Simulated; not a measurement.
The system is LaNiC2.

```
CELL_PARAMETERS angstrom
3.99680 0.00000 0.00000
0.00000 2.26940 3.05973
0.00000 -2.26940 3.05973
ATOMIC_POSITIONS crystal
La 0.00000 0.00054 0.00054
Ni 0.50000 0.61158 0.61158
C 0.50000 0.15180 0.45108
C 0.50000 0.45108 0.15180
```

The cell is a database's computed one.

| Item | Value |
| --- | --- |
| Program | unnamed code |
| Task | relaxation of cell and atoms |
| Functional | PBEsol |
| Dispersion | D3(BJ) |
| Potentials or basis | built-in PAW |
| Cutoff | 420 eV (not typed: the program's choice for these potentials) |
| k mesh | 7 × 7 × 7 |
| Occupations | fermi-dirac, width 0.05 eV |
| Spin | collinear spin, ferromagnetic start |
| Starting moments | [0.0, 1.0, 0.0, 0.0] μB |

At the start: volume 13.88 Å³/atom.

Q: Where does the relaxation end?

A: It ends after 9 steps and the volume is 13.12 Å³/atom (-5.4 %); space group Amm2 (No. 38, to 0.05 Å); moment 0.00 μB per cell.

The path:
```csv
step,energy change (eV),largest force (eV/Å),volume (Å³)
1,0.0000,0.2364,55.51
2,-0.0614,0.2592,51.76
3,-0.0768,0.1780,52.74
4,-0.0795,0.0475,52.56
5,-0.0797,0.0213,52.53
6,-0.0797,0.0014,52.53
7,-0.0766,0.0020,52.53
8,-0.0766,0.0002,52.50
9,-0.0766,0.0002,52.50
```

Final structure:
```
CELL_PARAMETERS angstrom
3.89147 0.00000 0.00000
0.00000 2.25115 2.99641
0.00000 -2.25115 2.99641
ATOMIC_POSITIONS crystal
La 0.00000 0.00094 0.00094
Ni 0.50000 0.61087 0.61087
C 0.50000 0.15000 0.45320
C 0.50000 0.45320 0.15000
```

Caveat: the plane-wave basis is chosen anew once the cell has moved, so the energies of steps on either side of that aren't comparable; pairwise dispersion overbinds metals, which lowers pressure and volume; the PAW data sets come from PBE, with cores solved anew for the run's functional, which leaves a small shift of forces and pressure; the starting moments weren't kept.

Cost: the PBEsol+D3(BJ) cell relaxation behind this (4 atoms in its input) took 2.7 min of wall time on 2 threads of Arm Neoverse V1, with a peak memory of 0.5 GiB. The command was `dft run input.yaml --threads 2 --pin off --max-ram 5632MiB --backend cpu --events-out ev --progress --plain --runs-dir out`. The host was shared with other jobs. The program was a development build.
